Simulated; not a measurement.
InTe: relaxation of cell and atoms with PBEsol+D4

InTe:

```xyz
2
Lattice="0.0000 3.0800 3.0800 3.0800 0.0000 3.0800 3.0800 3.0800 0.0000" Properties=species:S:1:pos:R:3 pbc="T T T"
Te    3.0800    3.0800    3.0800
In    0.0000    0.0000    0.0000
```

```
Program             : unnamed code
Task                : relaxation of cell and atoms
Functional          : PBEsol
Dispersion          : D4
Potentials or basis : all-electron LAPW, scalar-relativistic
Basis error allowed : 0.001 eV/atom
k mesh              : 8 × 8 × 8
Occupations         : fermi-dirac, width 0.05 eV
Spin                : no spin polarisation
```

```
Relaxed volume                         : 28.56 Å³/atom
Relaxed cell                           : a = 4.323 Å, b = 4.323 Å, c = 4.323 Å, α = 60.00°, β = 60.00°, γ = 60.00°
Space group after relaxing (to 0.05 Å) : Fm-3m (No. 225)
Energy gained by relaxing              : 2.4 meV/atom
Ionic steps                            : 4
Pressure after relaxing                : 0.0 GPa
```

The path:
```csv
step,energy change (eV),largest force (eV/Å),volume (Å³)
1,0.0000,0.0000,58.44
2,-0.0040,0.0000,56.58
3,-0.0048,0.0000,57.13
4,-0.0048,0.0000,57.13
```

Final structure:
```yaml
crystal:
  lattice:
    - [0.00000, 3.05681, 3.05681]
    - [3.05681, 0.00000, 3.05681]
    - [3.05681, 3.05681, 0.00000]
  atoms:
    - { symbol: Te, position: [0.50000, 0.50000, 0.50000] }
    - { symbol: In, position: [0.00000, 0.00000, 0.00000] }
```

Run time: 26 s on 1 thread of Intel(R) Xeon(R) Platinum 8375C CPU @ 2.90GHz (Ice Lake), with other jobs on the host, peak memory 0.37 GiB.

The run has no spin-orbit coupling, so splittings on Te are missing.
